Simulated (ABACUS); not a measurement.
# CaS (Oldhamite) under changes of volume

One of the cells (22.979 Å³/atom); the others are scaled copies at fixed shape and fractional positions:

```xyz
2
Lattice="0.0000 2.8430 2.8430 2.8430 0.0000 2.8430 2.8430 2.8430 0.0000" Properties=species:S:1:pos:R:3 pbc="T T T"
Ca    0.0000    0.0000    0.0000
S     2.8430    2.8430    2.8430
```

```yaml
Program: ABACUS 3.10.1
Functional: PBEsol
Potentials_or_basis: PseudoDojo NC SR 0.4.1 PBEsol standard
Cutoff: 925 eV
Density_cutoff: 3701 eV
Basis: plane waves
k_mesh: 8 × 8 × 8
Occupations: fermi-dirac, width 0.05 eV
Spin: no spin polarisation
```

```csv
volume (Å³/atom),energy over the lowest point (meV/atom),pressure (GPa),gap on the mesh (eV)
21.600,4.46,2.2,2.07
22.060,?,?,?
22.519,0.00,-0.5,2.18
22.979,3.19,-1.7,2.23
23.439,9.52,-2.7,2.28
23.898,18.66,-3.7,2.32
24.358,30.34,-4.5,2.36
```

Task: What does the run at 22.060 Å³/atom give?

Result: Energy over the lowest point 0.29 meV/atom; pressure 0.7 GPa; gap on the mesh 2.13 eV.

Worked out: A Birch-Murnaghan fit of order 3 (a polynomial in V^(-2/3)) to the other rows has its minimum at 22.32 Å³/atom with B0 = V·E''(V) = 62 GPa and B' = 4.2. It gives 0.29 meV/atom at 22.060 Å³/atom, against the run's 0.29, and -dE/dV = 0.8 GPa, against 0.7. A straight line through the other rows of the gap, of slope 2.42 eV per unit of ln V, gives 2.13 eV, against the run's 2.13.

Energies are extrapolated to zero smearing.

A mesh can miss the band edges.

Time and hardware: 7 timed runs behind this (PBEsol equation of state; inputs of 2 atoms) needed 5.3 to 7.2 s of wall time each (median 5.8 s), on 4 MPI ranks of Intel Xeon Platinum 8488C (Sapphire Rapids). Launch command: `OMP_NUM_THREADS=1 mpirun -np 4 abacus > log`. The hosts were shared with other jobs.
